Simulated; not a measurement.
**CdCO3: the cell at several levels of theory**

One table from this session's results is given with a row withheld; the runs are named, their logs left out.

The runs shown are made with an electronic-structure code. PAW datasets, plane waves, zero pressure. The values are computed, spin-unpolarised, and not measurements.

## The cell

It is trigonal, R-3c (No. 167); conventional cell a = 4.920 Å, c = 16.298 Å, 11.39 Å³ an atom. Near Cd stand 6 O at 2.29 Å; near C stand 3 O at 1.29 Å; near O stand 1 C at 1.29 Å.

Structure file:

```
Cd C O
1.0
     2.46020    1.42040    5.43267
    -2.46020    1.42040    5.43267
     0.00000   -2.84079    5.43267
Cd C O
2 2 6
Direct
  0.00000 0.00000 0.00000
  0.50000 0.50000 0.50000
  0.25000 0.25000 0.25000
  0.75000 0.75000 0.75000
  0.51140 0.98860 0.25000
  0.25000 0.51140 0.98860
  0.98860 0.25000 0.51140
  0.48860 0.01140 0.75000
  0.75000 0.48860 0.01140
  0.01140 0.75000 0.48860
```

Set-up of the first run:

input.yaml

```yaml
crystal:
  lattice:
    - [2.4602, 1.4203971323, 5.4326666667]
    - [-2.4602, 1.4203971323, 5.4326666667]
    - [0.0, -2.8407942645, 5.4326666667]
  atoms:
    - { symbol: Cd, position: [0.0, 0.0, 0.0] }
    - { symbol: Cd, position: [0.5, 0.5, 0.5] }
    - { symbol: C, position: [0.25, 0.25, 0.25] }
    - { symbol: C, position: [0.75, 0.75, 0.75] }
    - { symbol: O, position: [0.5114, 0.9886, 0.25] }
    - { symbol: O, position: [0.25, 0.5114, 0.9886] }
    - { symbol: O, position: [0.9886, 0.25, 0.5114] }
    - { symbol: O, position: [0.4886, 0.0114, 0.75] }
    - { symbol: O, position: [0.75, 0.4886, 0.0114] }
    - { symbol: O, position: [0.0114, 0.75, 0.4886] }
kpoints:
  mp_grid: { grid: [6, 6, 6] }
hamiltonian:
  xc: pbe
scf:
  occupations: { method: fermi_dirac, width: 0.02 }
relax:
  f_tol: 0.005
  cell: {}
```

On the command line:

```
dft run input.yaml --threads 4 --pin off --max-ram 9216MiB --backend cpu --events-out ev --progress --plain --runs-dir out
```

Steps of the session up to this table: PBE: cell and atoms; r2SCAN: cell and atoms; Relaxation with PBEsol; Relaxation with LDA.

One table of the session follows, with a row left open; its other results are not shown here.

| level | a (Å) | c (Å) | volume (Å³/atom) |
| --- | --- | --- | --- |
| PBE | ? | ? | ? |
| r2SCAN | 4.943 | 16.296 | 11.495 |
| PBEsol | 4.942 | 16.192 | 11.415 |
| LDA | 4.899 | 15.741 | 10.907 |

Estimate the missing values for PBE.

**Answer.** a (Å): 4.999; c (Å): 16.629; volume (Å³/atom): 11.996. In the column «a (Å)» it is the highest.

In words: From the start to the first minimum the volume moved by +5.3 %. LDA gives the smallest cell and PBE the largest; they differ by 10.0 % in volume, a mean of 3.2 % in length.

Wall times with 10 atoms in the input: PBEsol relaxation, 9.6 s; PBE relaxation, 13 s; LDA relaxation, 19 s; r2SCAN relaxation, 21 s. They ran on 4 threads (processor not recorded). This isn't a like-for-like benchmark. The program was a development build.
